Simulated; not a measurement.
This run on TiPt needs a look.

File input.yaml:

```yaml
crystal:
  lattice:
    - [3.192, 0.0, 0.0]
    - [0.0, 3.192, 0.0]
    - [0.0, 0.0, 3.192]
  atoms:
    - { symbol: Pt, position: [0.0, 0.0, 0.0] }
    - { symbol: Ti, position: [0.5, 0.5, 0.5] }
kpoints:
  mp_grid: { grid: [1, 1, 1] }
  band_path:
    path:
      - [0.0, 0.0, 0.0]
      - [0.0, 0.5, 0.0]
      - [0.5, 0.5, 0.0]
      - [0.0, 0.0, 0.0]
      - [0.5, 0.5, 0.5]
      - [0.0, 0.5, 0.0]
    npoints: 12
scf:
  occupations: { method: fermi_dirac, width: 0.05 }
  max_iter: 100
hamiltonian:
  xc: lda
  pseudopotentials: { kind: all_electron, lapw: { basis_error: 0.001 } }
output:
  forces: true
  stress: true
  eigenvalues: true
```

Potentials or basis: all-electron LAPW, scalar-relativistic.

Launch:

```bash
$ dft run input.yaml --threads 1 --pin off --max-ram 3072MiB --backend cpu --events-out ev --progress --plain --runs-dir out
```

Output:

```text
Warning: RAYON_NUM_THREADS=1 ignored (pool sized by the plan → 1); use --threads N
LAPW: plane waves up to 8.163 Å⁻¹, error target 1.0e-3 eV per atom; small_component_spin mean_spin; Ti in spheres of 1.341 Å, 12 of its electrons in bands, Dirac shells []; Pt in spheres of 1.424 Å, 42 of its electrons in bands, Dirac shells [] (how accurate: hamiltonian.pseudopotentials.lapw.basis_error, Limitations)
Engine: dft, aarch64-unknown-linux-gnu
Pseudopotentials: kind: all_electron
Pseudopotential: Pt, LAPW, valence charge 42, lapw/all_electron/scalar/gaussian/Pt, Koelling and Harmon's equation, gaussian nucleus
Pseudopotential: Ti, LAPW, valence charge 12, lapw/all_electron/scalar/gaussian/Ti, Koelling and Harmon's equation, gaussian nucleus
Functional definition: SPW92
  exchange = slater_x
  correlation = pw_c
Crystal: 2 atoms, lattice volume = 32.523 Å³
Basis set: ecut = 253.90076334204164 eV, 305 PW (Γ), exchange–correlation at level 2
Bands: 33, of which v1, the nominal top of the filled ones, is band 27 counted from 1 (26 counted from 0)
Symmetry: 48 space group operations
Space group: Pm-3m (ITA 221), of the structure as read, at distance tolerance 3.2e-5 Å
k-points: 1
[... 21 lines left out ...]
NSCF: frozen V_eff on 61 k-points
SCF converged after 11 iterations
Free energy (F): -523870.400014 eV
Harris-Foulkes:  -523870.400014 eV  (|F-HF|=5.94e-9)
Internal energy: -523870.261385 eV  (E = F + TS)
E sigma→0 (E₀):  -523870.330700 eV
Entropy (-TS):   -0.138629 eV (-69.315 meV/atom)
Fermi energy:    22.405470 eV
--- Per-component energies (eV) ---
  E_band       = -3703.121523
  E_kinetic    = 591796.312489
  E_xc         = -10514.120148
  E_electrostatic = -1105152.453726  (all electrons and nuclei)
  E_smearing   = -0.138629  (= −TS)
  E_closure    = 0.000000  (closes the sum)
  E_atoms      = -523848.492286  (free atoms, spherical and without spin; not in F)
  Σ components = -523870.400014   (vs F -523870.400014, Δ=0.00e0)
  Basis errors (estimates in eV, not in F): energy 2.7e-4 per atom: plane waves 2.3e-4 (1.3e-4 summed), levels above the bands 3.7e-51, relativity 7.8e-9, radial functions 4.1e-5, core shells 2.4e-7; eigenvalues (radial functions only) 7.5e-7; not estimated: angular momenta, meshes, grids; target (lapw.basis_error) 1.0e-3; muffin-tin radii Ti 1.341 Å, Pt 1.424 Å
--- Forces (eV/Å), atoms counted from 1 ---
  atom   1  Pt    -0.00000000    -0.00000000     0.00000000
  atom   2  Ti     0.00000000    -0.00000000     0.00000000
  max |Σ_I F_I| component: 1.21e-25 eV/Å
--- Stress (GPa, compression-positive) ---
      -36.061597      -0.000000       0.000000
       -0.000000     -36.061597       0.000000
        0.000000       0.000000     -36.061597
  P = ⅓ Tr σ = -36.0616 GPa (-360.616 kbar)
[... 3 lines left out ...]
```

Problem. Diagnose the run.

Solution. The run converged. The input holds a flaw that was put in on purpose: one k-point for a small cell (kpoints.mp_grid.grid = 1 × 1 × 1). The program doesn't stop on it, so the numbers can't be trusted though the run ends normally.

A sound run on the same cell differs in these lines of the main input:
```diff
@@ -10 +10 @@
-  mp_grid: { grid: [1, 1, 1] }
+  mp_grid: { grid: [6, 6, 6] }
@@ -19 +19 @@
-    npoints: 12
+    npoints: 10
@@ -22 +21,0 @@
-  max_iter: 100
```

Of two timed runs behind this (LDA band structure; inputs of 2 atoms), the shorter took 12 s of wall time and the longer 15 s, on one thread of Arm Neoverse V1. The hosts were shared, and the program was a development build.
